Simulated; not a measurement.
La4N2S3 (Pnnm) from a database of computed structures at its r2SCAN geometry, run in a plane-wave code at 3 levels of theory. (Simulation; no magnetic order is allowed.)

The PBE+SOC input:
```yaml
crystal:
  lattice:
    - [6.7229878269, 0.0, 0.0]
    - [0.0, 15.6636231729, 0.0]
    - [0.0, 0.0, 4.0859148763]
  atoms:
    - { symbol: La, position: [0.2714753653, 0.8444451724, 0.0] }
    - { symbol: La, position: [0.2285246347, 0.3444451724, 0.5] }
    - { symbol: La, position: [0.7197336777, 0.9349836741, 0.5] }
    - { symbol: La, position: [0.7714753653, 0.6555548276, 0.5] }
    - { symbol: La, position: [0.2197336777, 0.5650163259, 0.0] }
    - { symbol: La, position: [0.7802663223, 0.4349836741, 0.0] }
    - { symbol: La, position: [0.2802663223, 0.0650163259, 0.5] }
    - { symbol: La, position: [0.7285246347, 0.1555548276, 0.0] }
    - { symbol: S, position: [0.2107020275, 0.7015385974, 0.5] }
    - { symbol: S, position: [0.2892979725, 0.2015385974, 0.0] }
    - { symbol: S, position: [0.7107020275, 0.7984614026, 0.0] }
    - { symbol: S, position: [0.0, 0.0, 0.0] }
    - { symbol: S, position: [0.7892979725, 0.2984614026, 0.5] }
    - { symbol: S, position: [0.5, 0.5, 0.5] }
    - { symbol: "N", position: [0.8730606123, 0.5830719533, 0.0] }
    - { symbol: "N", position: [0.6269393877, 0.0830719533, 0.5] }
    - { symbol: "N", position: [0.1269393877, 0.4169280467, 0.0] }
    - { symbol: "N", position: [0.3730606123, 0.9169280467, 0.5] }
kpoints:
  mp_grid: { grid: [4, 2, 6] }
  band_path:
    path:
      - [0.0, 0.0, 0.0]
      - [0.5, 0.0, 0.0]
      - [0.5, 0.5, 0.0]
      - [0.0, 0.5, 0.0]
      - [0.0, 0.0, 0.5]
      - [0.5, 0.0, 0.5]
      - [0.5, 0.5, 0.5]
      - [0.0, 0.5, 0.5]
      - [-0.5, -0.010417, -0.5]
      - [0.0, 0.0, 0.05]
    npoints: 1
hamiltonian:
  xc: pbe
scf:
  occupations: { method: fermi_dirac, width: 0.02 }
  n_extra_bands: 16
magnetization:
  noncollinear: true
  spin_orbit: true
output:
  forces: true
  stress: true
  eigenvalues: true
  write_density: true
  write_potential: true
  elf: true
  volumetric_format: npy
```

Main results, then, where recorded, the levels near the gap in eV from the Fermi energy (columns number the bands from 0), one row a point of the path (Γ, X, S, Y, Z, U, R, T, U–R (0.02), Γ–Z (0.10)):
```
Crystal: 18 atoms, lattice volume = 430.273 Å³
Symmetry: 8 space group operations + 8 with time reversal
Magnetic group: BNS 58.394 (UNI 492)
```
```
Basis set: ecut = 420 eV, 8443 PW (Γ)
Bands: 160, of which v1, the nominal top of the filled ones, is band 144 counted from 1 (143 counted from 0)
k-points: 24 of 48
Free energy (F): -57026.459768 eV
Fermi energy:    9.398461 eV
--- Forces (eV/Å), atoms counted from 1 ---
  atom   1  La      0.02304    -0.00310      0.00000
  atom   2  La    -0.02304    -0.00310      0.00000
  atom   3  La      0.03651    -0.02800      0.00000
  atom   4  La      0.02304      0.00310      0.00000
  atom   5  La      0.03651      0.02800      0.00000
  atom   6  La    -0.03651    -0.02800      0.00000
  atom   7  La    -0.03651      0.02800      0.00000
  atom   8  La    -0.02304      0.00310      0.00000
  atom   9  S     -0.02269    -0.01851      0.00000
  atom  10  S       0.02269    -0.01851      0.00000
  atom  11  S     -0.02269      0.01851      0.00000
  atom  12  S       0.00000      0.00000      0.00000
  atom  13  S       0.02269      0.01851      0.00000
  atom  14  S       0.00000      0.00000      0.00000
  atom  15  N     -0.01887      0.02605      0.00000
  atom  16  N       0.01887      0.02605      0.00000
  atom  17  N       0.01887    -0.02605      0.00000
  atom  18  N     -0.01887    -0.02605      0.00000
--- Stress (GPa, compression-positive) ---
        0.211051       0.000000       0.000000
        0.000000      -0.106576       0.000000
        0.000000       0.000000       0.002971
  P = ⅓ Tr σ = 0.0358 GPa (0.358 kbar)
```

The PBE+SOC gap is indirect, 1.16 eV (U to Γ), below the direct gap of 1.72 eV at Γ–Z (0.10 of the way from Γ).

**Question.** In the first input these blocks are replaced (the band path and keys that only write files left aside):
```yaml
hamiltonian:
  xc: r2scan
scf:
  occupations: { method: fixed }
  n_extra_bands: 8
```
(magnetization left out)
What comes out?

**Answer.**
```
Basis set: ecut = 500 eV, 10991 PW (Γ)
Bands: 80, of which v1, the nominal top of the filled ones, is band 72 counted from 1 (71 counted from 0)
k-points: 24 of 48
Free energy (F): -57131.346882 eV
Fermi energy:    8.679034 eV
--- Forces (eV/Å), atoms counted from 1 ---
  atom   1  La    -0.00035      0.00117      0.00000
  atom   2  La      0.00035      0.00117      0.00000
  atom   3  La    -0.00158    -0.00228      0.00000
  atom   4  La    -0.00035    -0.00117      0.00000
  atom   5  La    -0.00158      0.00228      0.00000
  atom   6  La      0.00158    -0.00228      0.00000
  atom   7  La      0.00158      0.00228      0.00000
  atom   8  La      0.00035    -0.00117      0.00000
  atom   9  S       0.00028    -0.00293      0.00000
  atom  10  S     -0.00028    -0.00293      0.00000
  atom  11  S       0.00028      0.00293      0.00000
  atom  12  S       0.00000      0.00000      0.00000
  atom  13  S     -0.00028      0.00293      0.00000
  atom  14  S       0.00000      0.00000      0.00000
  atom  15  N       0.00172    -0.00063      0.00000
  atom  16  N     -0.00172    -0.00063      0.00000
  atom  17  N     -0.00172      0.00063      0.00000
  atom  18  N       0.00172      0.00063      0.00000
--- Stress (GPa, compression-positive) ---
       -0.012449       0.000000       0.000000
        0.000000       0.003495       0.000000
        0.000000       0.000000       0.004174
  P = ⅓ Tr σ = -0.0016 GPa (-0.016 kbar)
```
```tsv
band_67	band_68	band_69	band_70	band_71	band_72	band_73	band_74
-0.877	-0.809	-0.637	-0.565	-0.562	1.421	1.545	2.613
-0.950	-0.748	-0.748	-0.352	-0.352	2.352	2.352	2.523
-0.951	-0.781	-0.781	-0.348	-0.348	2.403	2.403	2.514
-0.857	-0.812	-0.812	-0.573	-0.573	1.527	1.527	2.805
-0.752	-0.618	-0.618	-0.209	-0.209	2.520	2.520	2.707
-0.805	-0.363	-0.363	0.000	0.000	2.640	2.640	2.956
-0.883	-0.338	-0.338	-0.002	-0.002	2.737	2.737	2.809
-0.759	-0.575	-0.575	-0.250	-0.250	2.457	2.457	2.869
-0.805	-0.363	-0.363	0.000	0.000	2.640	2.640	2.956
-0.830	-0.807	-0.673	-0.557	-0.553	1.431	1.590	2.612
```
r2SCAN gives an indirect gap of 1.42 eV, from U to Γ; the least direct gap is 1.98 eV at Γ. The mean stress is close to zero (0.00 GPa).

**Question.** In the first input these blocks are replaced (the band path and keys that only write files left aside):
```yaml
kpoints:
  mp_grid: { grid: [2, 2, 4] }
hamiltonian:
  xc: pbe0
scf:
  occupations: { method: fixed }
  n_extra_bands: 8
```
(magnetization left out)
What comes out?

**Answer.**
```
Basis set: ecut = 420 eV, 8443 PW (Γ)
Bands: 80, of which v1, the nominal top of the filled ones, is band 72 counted from 1 (71 counted from 0)
k-points: 12 of 16
Exchange kernel: α = 0.2500, full range, Wigner–Seitz truncation, v(0) = 11640.7002 eV·Å³, q-mesh 2×2×4
hybrid outer 1: dexx = +1.913e-1 eV, tail = 3.69e-4 eV
hybrid outer 2: dexx = +1.386e-5 eV, tail = 2.64e-7 eV, Δε = 4.44e-3 eV, ΔF = 9.67e-3 eV/Å
hybrid outer 3: dexx = +7.849e-9 eV, tail = 3.86e-9 eV, Δε = 4.80e-5 eV, ΔF = 9.95e-5 eV/Å
Free energy (F): -57016.783946 eV
Fermi energy:    7.925472 eV
--- Forces (eV/Å), atoms counted from 1 ---
  atom   1  La      0.11650      0.12157      0.00000
  atom   2  La    -0.11650      0.12157      0.00000
  atom   3  La    -0.17791      0.07891      0.00000
  atom   4  La      0.11650    -0.12157      0.00000
  atom   5  La    -0.17791    -0.07891      0.00000
  atom   6  La      0.17791      0.07891      0.00000
  atom   7  La      0.17791    -0.07891      0.00000
  atom   8  La    -0.11650    -0.12157      0.00000
  atom   9  S     -0.01800    -0.04308      0.00000
  atom  10  S       0.01800    -0.04308      0.00000
  atom  11  S     -0.01800      0.04308      0.00000
  atom  12  S       0.00000      0.00000      0.00000
  atom  13  S       0.01800      0.04308      0.00000
  atom  14  S       0.00000      0.00000      0.00000
  atom  15  N       0.01613    -0.00734      0.00000
  atom  16  N     -0.01613    -0.00734      0.00000
  atom  17  N     -0.01613      0.00734      0.00000
  atom  18  N       0.01613      0.00734      0.00000
--- Stress (GPa, compression-positive) ---
       -0.577994       0.000000       0.000000
        0.000000      -1.010389       0.000000
        0.000000       0.000000      -0.946438
  P = ⅓ Tr σ = -0.8449 GPa (-8.449 kbar)
```
```tsv
band_67	band_68	band_69	band_70	band_71	band_72	band_73	band_74
-0.913	-0.872	-0.635	-0.598	-0.592	2.651	2.789	3.896
-1.058	-0.773	-0.773	-0.365	-0.365	3.735	3.735	3.901
-1.057	-0.811	-0.811	-0.361	-0.361	3.805	3.805	3.898
-0.885	-0.861	-0.861	-0.611	-0.611	2.771	2.771	4.153
-0.899	-0.660	-0.660	-0.227	-0.227	3.888	3.888	4.166
-0.896	-0.407	-0.407	0.000	0.000	4.024	4.024	4.500
-0.991	-0.368	-0.368	-0.001	-0.001	4.104	4.104	4.315
-0.904	-0.607	-0.607	-0.276	-0.276	3.839	3.839	4.285
-0.896	-0.407	-0.407	0.000	0.000	4.024	4.024	4.500
-0.868	-0.864	-0.689	-0.585	-0.574	2.659	2.840	3.895
```
PBE0 gives an indirect gap of 2.65 eV, from U to Γ; the least direct gap is 3.23 eV at Γ–Z (0.10 of the way from Γ). With the atoms held, the mean pressure is -0.8 GPa (compression positive). The stress of a hybrid is loosely converged here.

Small level splittings and stresses of the hybrids carry the error of their coarser meshes.

Totals of different functionals, or with and without spin-orbit coupling, can't be compared.

Only the levels marked +SOC include spin-orbit coupling.

The meshes of the hybrids are coarse, so their gaps aren't converged to the digits shown.

Time and hardware: 6 timed runs behind this (inputs of 18 atoms) took 5.2 s to 2.5 min of wall time each (median 17 s), on one NVIDIA H100 GPU, with 4 threads of AMD EPYC 7R13 (Zen 3). Among them: PBE band structure, 5.2 s; r2SCAN single point, 7.2 s; PBE relaxation, 16 s; r2SCAN relaxation, 18 s; PBE0 single point, 2.5 min. This isn't a like-for-like benchmark. The hosts were shared, and the program was a development build.
